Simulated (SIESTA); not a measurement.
Crystal: SiC (Moissanite 3C).

```
CELL_PARAMETERS angstrom
0.00000 2.17900 2.17900
2.17900 0.00000 2.17900
2.17900 2.17900 0.00000
ATOMIC_POSITIONS crystal
Si 0.00000 0.00000 0.00000
C 0.75000 0.75000 0.75000
```

Program: SIESTA 5.4.2. Alike in all runs: no spin polarisation; cell as given; smearing fermi-dirac 0.05 eV; grid cutoff 500 Ry; energy shift 0.003 Ry.

Problem. Order these runs on this cell by their pressure, lowest first.
A. level PBEsol; potentials or basis PseudoDojo 0.4 standard (PBEsol files), DZP (energy shift 0.003 Ry); k mesh 10 × 10 × 10
B. level LDA; potentials or basis PseudoDojo 0.4 standard (LDA files), DZP (energy shift 0.003 Ry); k mesh 10 × 10 × 10
C. level BLYP; potentials or basis PseudoDojo 0.4 standard (PBE files), TZP (energy shift 0.003 Ry); k mesh 8 × 8 × 8; wannier functions 4; bands left out below 0; wannier mesh 6 × 6 × 6

Solution. B (-2.1 GPa), A (2.9 GPa), C (13.2 GPa).

Caveats: the basis of atomic orbitals isn't converged, which shifts pressures, moduli and gaps; the potentials were made for another functional, which shifts forces and pressure (some runs).

Time and hardware: 3 timed runs behind this (inputs of 2 atoms) took 40 to 67 s of wall time each, on one thread of Arm Neoverse V1 or Arm Neoverse V2. For example: PBEsol band structure, 40 s; LDA band structure, 43 s. The times give a sense of scale, and aren't a controlled comparison. The hosts were shared, so the times are rough.
